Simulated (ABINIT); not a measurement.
Runs of ABINIT 10.8.3 (patched build) on Li2O. Symmetry: Fm-3m, No. 225, cubic system. The conventional cell has a = 4.654 Å, b = 4.654 Å, c = 4.654 Å, α = 90.00°, β = 90.00°, γ = 90.00°. O (site symmetry m-3m) is surrounded by 8 Li at 2.02 Å. Li (site symmetry -43m) is surrounded by 4 O at 2.02 Å. The cell comes from a database or a generator and needn't be the stable form of this composition.

```tsv
level	potentials or basis	k mesh	cutoff (eV)	fine-grid cutoff	most SCF steps	thinning of the exchange mesh (fockdownsampling)	dielectric constant that sets the share	gap on the mesh (eV)	pressure (GPa)
PW91	JTH PAW PBE v2.0	10 × 10 × 10	762	1360.57 eV	-	-	-	(b)	-1.8
RPBE	JTH PAW PBE v2.0	10 × 10 × 10	762	1360.57 eV	-	-	-	5.07	1.9
revPBE	JTH PAW PBE v2.0	10 × 10 × 10	762	1360.57 eV	-	-	-	(c)	1.3
PBE-EpsX	SPMS NC PBE v1.0	8 × 8 × 8	952	-	60	2 × 2 × 2	2.91069	8.14	-
PBEsol	JTH PAW PBE v2.0	10 × 10 × 10	762	1360.57 eV	-	-	-	(a)	-3.7
```

Alike in all rows: task single point; no spin polarisation; cell as given; smearing fermi-dirac 0.05 eV.

Question: Fill in the values left out.

Answer: (a) 4.78; (b) 4.97; (c) 5.04.

Caveats: the PAW data sets were made with another functional, which shifts forces and pressure a little (some runs); the potentials were made for another functional, which shifts forces and pressure (some runs).

A k mesh can miss the band edges.

Runs at the PBE level aren't shown here.

Wall-clock times with 3 atoms in the input: revPBE single point, 16 s on one thread; RPBE single point, 16 s on one thread; PBEsol single point, 21 s on one thread; PW91 single point, 22 s on one thread; PBE-EpsX single point, 16 min on 4 MPI ranks. They ran on Arm Neoverse V2. Launch command of the longest: `mpirun --bind-to none -np 4 abinit run.abi > log 2>&1`. This isn't a like-for-like benchmark. The hosts were shared, so the times are rough.
